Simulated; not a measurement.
Crystal: TlCl.

```
Tl Cl
1.0
     3.83400    0.00000    0.00000
     0.00000    3.83400    0.00000
     0.00000    0.00000    3.83400
Tl Cl
1 1
Direct
  0.00000 0.00000 0.00000
  0.50000 0.50000 0.50000
```

Base run:

* Program: an electronic-structure code
* Functional: HSE03
* Potentials or basis: built-in PAW
* Cutoff: 420 eV (not typed: the program's choice for these potentials)
* k mesh: 4 × 4 × 4
* Occupations: fermi-dirac, width 0.05 eV
* Spin: no spin polarisation

Its results: band gap on the k mesh 2.66 eV, direct; pressure 1.1 GPa.

Task: The run is repeated on the same cell with these changes: functional from HSE03 to r2SCANh; cutoff from 420 eV (not typed: the program's choice for these potentials) to 500 eV (not typed: the program's choice for these potentials). What comes out?

Result: Band gap on the k mesh 3.01 eV, direct; pressure 0.2 GPa.

Caveats: spin-orbit coupling is left out, which as a rule narrows the gap of such compounds by several tenths of an eV; the PAW data sets come from PBE, with cores solved anew for the run's functional, which leaves a small shift of forces and pressure; the thresholds are loose for stress.

Wall times with 2 atoms in the input: HSE03 band structure, 2.1 min; r2SCANh band structure, 2.7 min. They ran on 2 threads of Intel Xeon at 2.5 GHz (Skylake/Cascade Lake). The times give a sense of scale, and aren't a controlled comparison. The hosts were shared, so the times are rough. The program was a development build.
